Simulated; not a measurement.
## Ga₂Pt: do energies and stresses tell the same story?

Theory: DFT r2SCAN, scalar-relativistic, plane waves, PAW.

Plane waves to 500 eV, a k mesh through Γ of 12×12×12 on the computed 3-atom cell and Gaussian smearing (0.10 eV); no spin polarisation.

Relaxed cell: Fm-3m, a = 5.933 Å, b = 5.933 Å, c = 5.933 Å, α = 90.00°, β = 90.00°, γ = 90.00°, 3 atoms in the primitive cell. Whether it is the stable form of this composition wasn't checked.

Energies at zero smearing and pressures from the stress tensor, at volumes with shape and atoms relaxed:
| V (Å³/atom) | E − E(first) (meV/atom) | P (GPa) |
| --- | --- | --- |
| 15.318 | 0.00 | 23.80 |
| 15.840 | -64.72 | 16.14 |
| 16.363 | -106.52 | 9.75 |
| 16.885 | -129.26 | 4.42 |
| 17.407 | -136.21 | -0.01 |
| 17.929 | -130.01 | -3.70 |
| 18.451 | -112.80 | -6.75 |
| 19.148 | -75.98 | -9.94 |

Check P = −dE/dV between neighbouring volumes, and get the bulk modulus from the pressures alone.

With 1 eV/Å³ = 160.2 GPa:
```json
{"middle V (Å³/atom)": "15.579", "−ΔE/ΔV (GPa)": "19.855", "mean P (GPa)": "19.970"}
{"middle V (Å³/atom)": "16.102", "−ΔE/ΔV (GPa)": "12.826", "mean P (GPa)": "12.946"}
{"middle V (Å³/atom)": "16.624", "−ΔE/ΔV (GPa)": "6.976", "mean P (GPa)": "7.086"}
{"middle V (Å³/atom)": "17.146", "−ΔE/ΔV (GPa)": "2.133", "mean P (GPa)": "2.208"}
{"middle V (Å³/atom)": "17.668", "−ΔE/ΔV (GPa)": "-1.904", "mean P (GPa)": "-1.853"}
{"middle V (Å³/atom)": "18.190", "−ΔE/ΔV (GPa)": "-5.280", "mean P (GPa)": "-5.227"}
{"middle V (Å³/atom)": "18.800", "−ΔE/ΔV (GPa)": "-8.471", "mean P (GPa)": "-8.347"}
```

The two differ by 0.12 GPa at most. The mean of two end pressures misses the average over a step by about ΔV² P″/12, up to 0.12 GPa here; with that taken off 0.05 GPa remains. The stress is the derivative of the free energy, not of the energy at zero smearing, and with free energies 0.01 GPa remains. Around V = 17.407 Å³/atom, the two neighbours give B = −V ΔP/ΔV = 17.407 × 8.12 / 1.044 = 135.4 GPa, against B0 = 134.4 GPa from the Birch–Murnaghan fit of the energies.

Spin–orbit coupling is left out, which can shift energies with elements as heavy as these.

Wall times with 3 atoms in the input, where recorded: r2SCAN single point (8 runs), 10 to 61 s each on one thread of Arm Neoverse V2; r2SCAN cell relaxation, 25 s on 2 threads of Intel Xeon Platinum 8259CL (Skylake/Cascade Lake). Launch command of the longest: `dft run input.yaml --threads 1 --pin off --max-ram 2560MiB --backend cpu --events-out ev --progress --plain --runs-dir out`. This isn't a like-for-like benchmark. The hosts were shared, and the program was a development build.
